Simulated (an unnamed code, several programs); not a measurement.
TaAlO4 (Cmmm) from a database structure, relaxed with r2SCAN in the unnamed code (plane waves, PAW): the symmetry is Cmmm (No. 65, orthorhombic); conventional cell a = 6.380 Å, b = 6.496 Å, c = 2.987 Å, 10.32 Å³ an atom. Ta has 6 O at 1.97–1.99 Å; Al has 6 O at 1.93–1.94 Å; O has 2 Al at 1.93 Å and 1 Ta at 1.97 Å; O has 1 Al at 1.94 Å and 2 Ta at 1.99 Å. The cell was then scaled with its shape and fractional coordinates held, which makes it stiffer than a relaxed compression. (Simulation; spin polarisation is off.)

| V (Å³/atom) | E (meV/atom) |
| --- | --- |
| 9.697 | 35.78 |
| 10.316 | 0.00 |
| 10.626 | 7.59 |
| 10.935 | 28.93 |

Question: Pass a cubic E = c₀ + c₁u + c₂u² + c₃u³, with u = V − 10.393 Å³, through these points.

Answer: c₀ = 0.46, c₁ = +12.358, c₂ = 81.352, c₃ = -13.3765 (meV and Å³).

Question: Where is the minimum, and what bulk modulus follows?

Answer: dE/du = 0 at u = -0.075, so V₀ = 10.32 Å³. B = V₀ d²E/dV² = 10.32 × (2c₂ + 6c₃u) = 10.32 × 168.691 = 1741 meV/Å³, and 1 meV/Å³ is 0.16022 GPa: 279 GPa. A third-order Birch-Murnaghan fit to all five points gives 10.32 Å³ and 277 GPa.

Question: Predict the energy and the pressure at the withheld volume, 10.007 Å³.

Answer: With u = -0.386: E ≈ 8.58 meV and P = −dE/dV ≈ +9.04 GPa. The run gives 8.50 meV and, from its stress, +9.01 GPa.

Run times: 5 of the runs behind this (r2SCAN single point; inputs of 6 atoms) needed 8.4 to 8.9 s of wall time each (median 8.7 s), on 2 threads of Arm Neoverse V1. Launch command: `dft run input.yaml --threads 2 --pin off --max-ram 3686MiB --backend cpu --events-out ev --progress --plain --runs-dir out`. The hosts were shared, so the times are rough. The unnamed code was a development build.
